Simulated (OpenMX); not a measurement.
# In (Im-3m) in OpenMX: settings compared

One crystal, In, is run at these levels: LDA, LDA-PW92; tasks: electrostatic potential, single point.

Program: OpenMX 3.8.5. These are calculated values, not measurements. Logs are shortened: lines on timing, memory, paths and dates and some standing lists are left out, and cuts for length are marked.

### Step 1. The crystal as given

Symmetry: Im-3m, No. 229, cubic system. The conventional cell has a = 3.765 Å, b = 3.765 Å, c = 3.765 Å, α = 90.00°, β = 90.00°, γ = 90.00°. Around In (site symmetry m-3m) lie 8 In at 3.26 Å.

This isn't the form of In at room conditions, which is tetragonal.

### Step 2. Electrostatic potential, LDA

File run.py:

```python
from ase.io import read
from ase.calculators.openmx import OpenMX

atoms = read('In.cif')

def calculator():
    omx = OpenMX(
        label='In',
        command='openmx',
        nohup=True,
        xc='LDA',
        kpts=(11, 11, 11),
        system_currentdirectory='./',
        data_path='./DFT_DATA13',
        level_of_fileout=1,
        definition_of_atomic_species=[['In', 'In7.0-s3p2d2', 'In_CA13']],
        atoms_speciesandcoordinates_unit='Ang',
        atoms_speciesandcoordinates=[['1', 'In', '0', '0', '0', 6.5, 6.5]],
        scf_spinpolarization='off',
        scf_electronictemperature=580.226,
        scf_energycutoff=500.0,
        scf_maxiter=100,
        scf_eigenvaluesolver='band',
        scf_mixing_type='rmm-diisk',
        scf_init_mixing_weight=0.05,
        scf_min_mixing_weight=0.001,
        scf_max_mixing_weight=0.3,
        scf_mixing_history=25,
        scf_mixing_startpulay=8,
        scf_criterion=1e-08,
    )
    return omx

atoms.calc = calculator()
print('stress_eV_A3', atoms.get_stress().round(8).tolist())
print('forces_eV_A', atoms.get_forces().round(6).tolist())
print('energy_eV', round(atoms.get_potential_energy(), 6))
```

File In.cif:

```cif
data_In
_cell_length_a 3.26062936
_cell_length_b 3.26062936
_cell_length_c 3.26062936
_cell_angle_alpha 109.47122063
_cell_angle_beta 109.47122063
_cell_angle_gamma 109.47122063
_space_group_name_H-M_alt 'P1'
_space_group_name_Hall 'P 1'
_space_group_IT_number 1
loop_
_space_group_symop_operation_xyz
'x,y,z'
loop_
_atom_site_label
_atom_site_type_symbol
_atom_site_symmetry_multiplicity
_atom_site_Wyckoff_symbol
_atom_site_fract_x
_atom_site_fract_y
_atom_site_fract_z
_atom_site_occupancy
In1 In 1 a 0.0000000000 0.0000000000 0.0000000000 1
```

Potentials or basis: OpenMX 2013 LDA set, In7.0-s3p2d2, grid cutoff 500 Ry.

On the command line:

```bash
$ python run.py > run.log
```

The log of the run:

```text
Required cutoff energy (Ryd) for 3D-grids = 500.0000
      Used cutoff energy (Ryd) for 3D-grids = 505.3537, 505.3537, 505.3537
  Num. of grids of a-, b-, and c-axes = 36, 36, 36

  Num.Grid1.    36
  Num.Grid2.    36
  Num.Grid3.    36

  Cell_Volume =    180.085572569371 (Bohr^3)
  GridVol     =      0.003859858808 (Bohr^3)
  Cell vectors (bohr) of the grid cell (gtv)
    gtv_a =  0.171158223353,  0.000000000000,  0.000000000000
    gtv_b = -0.057052741105,  0.161369520523,  0.000000000000
    gtv_c = -0.057052741105, -0.080684760235,  0.139750104185
    |gtv_a| =  0.171158223353
    |gtv_b| =  0.171158223353
    |gtv_c| =  0.171158223353

***********************************************************

***********************************************************
                  SCF history at MD= 1
***********************************************************

   SCF=   1  NormRD=  1.000000000000  Uele= -7.367058341869
   SCF=   2  NormRD=  0.313268806839  Uele= -7.390425172586
   SCF=   3  NormRD=  0.282886971185  Uele= -7.412520652115
   SCF=   4  NormRD=  0.137359921282  Uele= -7.521144158289
   SCF=   5  NormRD=  0.070448722605  Uele= -7.575676303169
   SCF=   6  NormRD=  0.039596120284  Uele= -7.603531448742
   SCF=   7  NormRD=  0.024777747739  Uele= -7.618010512051
   SCF=   8  NormRD=  0.016797889220  Uele= -7.625687495611
   SCF=   9  NormRD=  0.002570561216  Uele= -7.634945460427
   SCF=  10  NormRD=  0.000047017721  Uele= -7.635673465718
   SCF=  11  NormRD=  0.000000246554  Uele= -7.635674938349
   SCF=  12  NormRD=  0.000000054462  Uele= -7.635675049393
   SCF=  13  NormRD=  0.000000005054  Uele= -7.635675017323
   SCF=  14  NormRD=  0.000000000048  Uele= -7.635675014035

***********************************************************
        Total energy (Hartree) at MD = 1
***********************************************************

  Uele.         -7.635675014035

  Ukin.         44.813794841618
  UH0.        -559.898834070442
  UH1.           0.001462068344
  Una.         -34.892287401144
  Unl.          -7.282495965228
  Uxc0.         -4.361355379766
  Uxc1.         -4.361355379766
  Ucore.       508.481588100421
  Uhub.          0.000000000000
  Ucs.           0.000000000000
  Uzs.           0.000000000000
  Uzo.           0.000000000000
  Uef.           0.000000000000
  UvdW           0.000000000000
  Utot.        -57.499483185962

  Note:
[... 19 lines left out ...]
  (see also PRB 72, 045121(2005) for the energy contributions)

  Chemical potential (Hartree)      -0.147472614111

***********************************************************
           Eigenvalues (Hartree) of SCF KS-eq.
***********************************************************

   Chemical Potential (Hatree) =  -0.14747261411088
   Number of States            =  12.99999999999998
   Eigenvalues
              Up-spin           Down-spin

   kloop=0
   k1=  -0.45454 k2=  -0.45455 k3=  -0.45454

    1   -0.68485590494075  -0.68485590494075
    2   -0.68485589350352  -0.68485589350352
    3   -0.67049278515060  -0.67049278515060
    4   -0.66808166669171  -0.66808166669171
    5   -0.66808159994083  -0.66808159994083
    6   -0.17967481398905  -0.17967481398905
    7   -0.12410665708842  -0.12410665708842
    8   -0.12410553892636  -0.12410553892636
    9   -0.02174505597099  -0.02174505597099
   10    0.09399903568000   0.09399903568000
   11    0.09400010145268   0.09400010145268
   12    0.75968641996646   0.75968641996646
   13    0.95163092385725   0.95163092385725
   14    1.00832390000836   1.00832390000836
   [... 5 higher levels ...]

   kloop=1
   k1=  -0.45454 k2=  -0.45455 k3=  -0.36363

    1   -0.68309058899675  -0.68309058899675
    2   -0.68212868512751  -0.68212868512751
    3   -0.67462050499634  -0.67462050499634
    4   -0.66995444314612  -0.66995444314612
    5   -0.66771367488582  -0.66771367488582
    6   -0.22118194498192  -0.22118194498192
    7   -0.16975880350501  -0.16975880350501
    8   -0.10953100995360  -0.10953100995360
    9    0.03778402651198   0.03778402651198
   10    0.14753225480652   0.14753225480652
   11    0.17789669355923   0.17789669355923
   12    0.53913446597558   0.53913446597558
   13    0.79322389900244   0.79322389900244
   14    0.99812950072094   0.99812950072094
   [... 5 higher levels ...]

   [... 663 further k-points ...]

   kloop=665
   k1=   0.00000 k2=  -0.00000 k3=   0.00000

    1   -0.68241403590907  -0.68241403590907
    2   -0.68241400066334  -0.68241400066334
    3   -0.68241351888372  -0.68241351888372
    4   -0.67231235273451  -0.67231235273451
    5   -0.67231234732519  -0.67231234732519
    6   -0.49556192764235  -0.49556192764235
    7    0.25266972059129   0.25266972059129
    8    0.25267000182396   0.25267000182396
    9    0.25267002907648   0.25267002907648
   10    0.42497398511528   0.42497398511528
   11    0.42497423962190   0.42497423962190
   12    0.42497427305955   0.42497427305955
   13    0.50523894999165   0.50523894999165
   14    0.50523896384210   0.50523896384210
   [... 5 higher levels ...]

***********************************************************
                   Mulliken populations
***********************************************************

  Total spin moment (muB)   0.000000000

                    Up spin      Down spin     Sum           Diff
      1   In      6.500000000  6.500000000  13.000000000   0.000000000

 Sum of MulP: up   =     6.50000 down          =     6.50000
              total=    13.00000 ideal(neutral)=    13.00000

  Decomposed Mulliken populations

    1   In          Up spin      Down spin     Sum           Diff
            multiple
  s           0    0.829602811  0.829602811   1.659205622   0.000000000
   sum over m      0.829602811  0.829602811   1.659205622   0.000000000
  s           1    0.008325546  0.008325546   0.016651091   0.000000000
   sum over m      0.008325546  0.008325546   0.016651091   0.000000000
  s           2   -0.000918140 -0.000918140  -0.001836279   0.000000000
   sum over m     -0.000918140 -0.000918140  -0.001836279   0.000000000
   sum over m+mul  0.837010217  0.837010217   1.674020435   0.000000000
  px          0    0.220615664  0.220615664   0.441231327   0.000000000
  py          0    0.220618387  0.220618387   0.441236774   0.000000000
  pz          0    0.220620688  0.220620688   0.441241376   0.000000000
   sum over m      0.661854739  0.661854739   1.323709478   0.000000000
  px          1   -0.020051316 -0.020051316  -0.040102632   0.000000000
  py          1   -0.020051240 -0.020051240  -0.040102480   0.000000000
  pz          1   -0.020050281 -0.020050281  -0.040100562   0.000000000
   sum over m     -0.060152837 -0.060152837  -0.120305673   0.000000000
   sum over m+mul  0.601701902  0.601701902   1.203403804   0.000000000
  d3z^2-r^2   0    0.998019805  0.998019805   1.996039610   0.000000000
  dx^2-y^2    0    0.997846179  0.997846179   1.995692358   0.000000000
  dxy         0    0.998454373  0.998454373   1.996908746   0.000000000
  dxz         0    0.998454274  0.998454274   1.996908548   0.000000000
  dyz         0    0.998106813  0.998106813   1.996213627   0.000000000
   sum over m      4.990881444  4.990881444   9.981762889   0.000000000
  d3z^2-r^2   1    0.013854147  0.013854147   0.027708294   0.000000000
  dx^2-y^2    1    0.013601312  0.013601312   0.027202623   0.000000000
  dxy         1    0.014485213  0.014485213   0.028970427   0.000000000
  dxz         1    0.014485378  0.014485378   0.028970757   0.000000000
  dyz         1    0.013980386  0.013980386   0.027960772   0.000000000
   sum over m      0.070406436  0.070406436   0.140812872   0.000000000
   sum over m+mul  5.061287880  5.061287880  10.122575761   0.000000000

***********************************************************
       xyz-coordinates (Ang) and forces (Hartree/Bohr)
***********************************************************

<coordinates.forces
  1
    1    In     0.00000   0.00000   0.00000  -0.000000000000  0.000000000000 -0.000000000000
coordinates.forces>

***********************************************************
       Fractional coordinates of the final structure
***********************************************************

     1     In     0.00000000000000   0.00000000000000   0.00000000000000
```

It took 33 s on 1 thread of Arm Neoverse V1, shared host; peak memory 0.49 GiB.

Results:

```yaml
Free_energy: -1564.6451 eV
Pressure: -2.4 GPa
Band_gap_on_the_k_mesh: none (metal or under the smearing width)
```

Caveat: the basis of atomic orbitals isn't converged, which shifts pressures, moduli and gaps.

### Step 3. Single point, LDA-PW92, non-collinear spin, random start, spin-orbit coupling (cell strained at random at fixed volume)

File In.dat:

```
System.CurrrentDirectory             ./
System.Name                          In
DATA.PATH                            ./DFT_DATA13
level.of.stdout                      1
level.of.fileout                     0
Species.Number                       1
<Definition.of.Atomic.Species
  In  In7.0-s3p2d2f1         In_CA13
Definition.of.Atomic.Species>

Atoms.Number                         1
Atoms.SpeciesAndCoordinates.Unit     Ang
<Atoms.SpeciesAndCoordinates
    1  In    0.0000000000    0.0000000000    0.0000000000   6.730  6.270    67.38  -23.00   67.38  -23.00  0  off
Atoms.SpeciesAndCoordinates>

Atoms.UnitVectors.Unit               Ang
<Atoms.UnitVectors
    -1.9251680000    1.8953500000    1.8828540000
     1.8901030000   -1.8959130000    1.8483520000
     1.9042300000    1.8749750000   -1.8834160000
Atoms.UnitVectors>

scf.XcType                           LSDA-PW
scf.SpinPolarization                 nc
scf.SpinOrbit.Coupling               on
scf.ElectronicTemperature            580.226
scf.energycutoff                     500.0
scf.maxIter                          100
scf.EigenvalueSolver                 band
scf.Kgrid                            7 7 7
scf.Mixing.Type                      rmm-diisk
scf.Init.Mixing.Weight               0.05
scf.Min.Mixing.Weight                0.001
scf.Max.Mixing.Weight                0.3
scf.Mixing.History                   25
scf.Mixing.StartPulay                8
scf.criterion                        1.0e-7
MD.Type                              nomd
scf.system.charge                    -0.5
```

Potentials or basis: OpenMX 2013 LDA set, In7.0-s3p2d2f1, grid cutoff 500 Ry.

On the command line:

```bash
$ openmx In.dat -nt 1 > In.std
```

Run time: 2.7 min. Hardware: 1 thread of Arm Neoverse V1, shared host; peak memory 0.76 GiB.

It converged, with:

* Free energy: -1566.6534 eV
* Band gap on the k mesh: none (metal or under the smearing width)
* Net moment: 0.00 μB per cell

Levels at points of the mesh, in eV from the Fermi level:
| k point | band 11 | band 12 | band 13 | band 14 | band 15 | band 16 | band 17 | band 18 |
| --- | --- | --- | --- | --- | --- | --- | --- | --- |
| (0.00, 0.00, 0.00) | -10.21 | -10.21 | 9.24 | 9.24 | 10.28 | 10.28 | 10.56 | 10.56 |

Caveat: the cell carries a net charge on a neutralising background, which shifts energy and pressure; total energies with and without spin-orbit coupling shouldn't be compared in this program; the basis of atomic orbitals isn't converged, which shifts pressures, moduli and gaps.
